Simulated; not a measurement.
Zn: relaxation of cell and atoms with PBEsol

Zn:

```
Zn
1.0
     0.00000    1.96478    1.96478
     1.96478    0.00000    1.96478
     1.96478    1.96478    0.00000
Zn
1
Direct
  0.00000 0.00000 0.00000
```

This isn't the form of Zn at room conditions, which is hcp.

```
Program               : unnamed code
Task                  : relaxation of cell and atoms
Functional            : PBEsol
Potentials or basis   : built-in PAW
Cutoff                : 420 eV (not typed: the program's choice for these potentials)
k mesh                : 12 × 12 × 12
Occupations           : fermi-dirac, width 0.05 eV
Spin                  : no spin polarisation
Target pressure       : 20 GPa
Target pressure (GPa) : 20
```

```
Relaxed volume                                         : 12.12 Å³/atom
Relaxed cell                                           : a = 2.578 Å, b = 2.578 Å, c = 2.578 Å, α = 60.00°, β = 60.00°, γ = 60.00°
Space group after relaxing (to 0.05 Å)                 : Fm-3m (No. 225)
Energy change on relaxing (the enthalpy is what falls) : +86.0 meV/atom
Ionic steps                                            : 8
Pressure after relaxing                                : 20.0 GPa
Band gap on the k mesh                                 : none (metal or under the smearing width)
```

The path:
```tsv
step	energy change (eV)	largest force (eV/Å)	volume (Å³)
1	0.0000	0.0000	15.17
2	0.0047	0.0000	13.06
3	0.1536	0.0000	11.65
4	0.0769	0.0000	12.18
5	0.0841	0.0000	12.12
6	0.0855	0.0000	12.12
7	0.0860	0.0000	12.12
8	0.0860	0.0000	12.12
```

Final structure:
```
Zn
1.0
     0.00000    1.82308    1.82308
     1.82308    0.00000    1.82308
     1.82308    1.82308    0.00000
Zn
1
Direct
  0.00000 0.00000 0.00000
```

Levels at points of the mesh, in eV from the Fermi level:
| k point | band 3 | band 4 | band 5 | band 6 | band 7 | band 8 | band 9 | band 10 |
| --- | --- | --- | --- | --- | --- | --- | --- | --- |
| (0.00, 0.00, 0.00) | -8.42 | -8.42 | -7.84 | -7.84 | 19.88 | 21.21 | 21.21 | 21.21 |
| (0.00, 0.00, -0.50) | -8.43 | -7.42 | -7.42 | -4.11 | -1.07 | 17.78 | 17.78 | 18.39 |
| (0.00, -0.50, -0.50) | -7.43 | -7.31 | -7.31 | -1.80 | 2.49 | 9.37 | 9.37 | 13.41 |

Wall time 4.7 s on 2 threads of Arm Neoverse V1, with other jobs on the host, peak memory 0.28 GiB.

Caveat: the volume moved by over 15 %; the plane-wave basis is chosen anew once the cell has moved, so the energies of steps on either side of that aren't comparable; the PAW data sets come from PBE, with cores solved anew for the run's functional, which leaves a small shift of forces and pressure.
